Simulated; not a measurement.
PdPt:

```
CELL_PARAMETERS angstrom
1.38340 0.79871 4.56037
-1.38340 0.79871 4.56037
0.00000 -1.59741 4.56037
ATOMIC_POSITIONS crystal
Pt 0.50000 0.50000 0.50000
Pd 0.00000 0.00000 0.00000
```

The cell comes from a database or a generator and needn't be the stable form of this composition.

```yaml
Program: an electronic-structure code
Task: relaxation of cell and atoms
Functional: PBEsol
Dispersion: D3(BJ)-ATM
Potentials_or_basis: built-in PAW
Cutoff: "420 eV (not typed: the program's choice for these potentials)"
k_mesh: 11 × 11 × 11
Occupations: fermi-dirac, width 0.05 eV
Spin: no spin polarisation
```

At the start: volume 15.12 Å³/atom.

Q: Where does the relaxation end?

A: It ends after 7 steps and the volume is 14.43 Å³/atom (-4.6 %); space group R-3m (No. 166, to 0.05 Å).

The path:
| step | energy change (eV) | largest force (eV/Å) | volume (Å³) |
| --- | --- | --- | --- |
| 1 | 0.0000 | 0.0000 | 30.23 |
| 2 | -0.0503 | 0.0000 | 29.05 |
| 3 | -0.0517 | 0.0000 | 28.82 |
| 4 | -0.0518 | 0.0000 | 28.85 |
| 5 | -0.0512 | 0.0000 | 28.85 |
| 6 | -0.0512 | 0.0000 | 28.85 |
| 7 | -0.0512 | 0.0000 | 28.85 |

Final structure:
```yaml
crystal:
  lattice:
    - [1.36689, 0.78918, 4.45783]
    - [-1.36689, 0.78918, 4.45783]
    - [0.00000, -1.57835, 4.45783]
  atoms:
    - { symbol: Pt, position: [0.50000, 0.50000, 0.50000] }
    - { symbol: Pd, position: [0.00000, 0.00000, 0.00000] }
```

Caveat: the plane-wave basis is chosen anew once the cell has moved, so the energies of steps on either side of that aren't comparable; pairwise dispersion overbinds metals, which lowers pressure and volume; the PAW data sets come from PBE, with cores solved anew for the run's functional, which leaves a small shift of forces and pressure.

Cost: the run behind this (2 atoms in its input) took 20 s of wall time on 2 threads of Arm Neoverse V2, with a peak memory of 0.39 GiB. Launch command: `dft run input.yaml --threads 2 --pin off --max-ram 5632MiB --backend cpu --events-out ev --progress --plain --runs-dir out`. The host was shared with other jobs. The program was a development build.
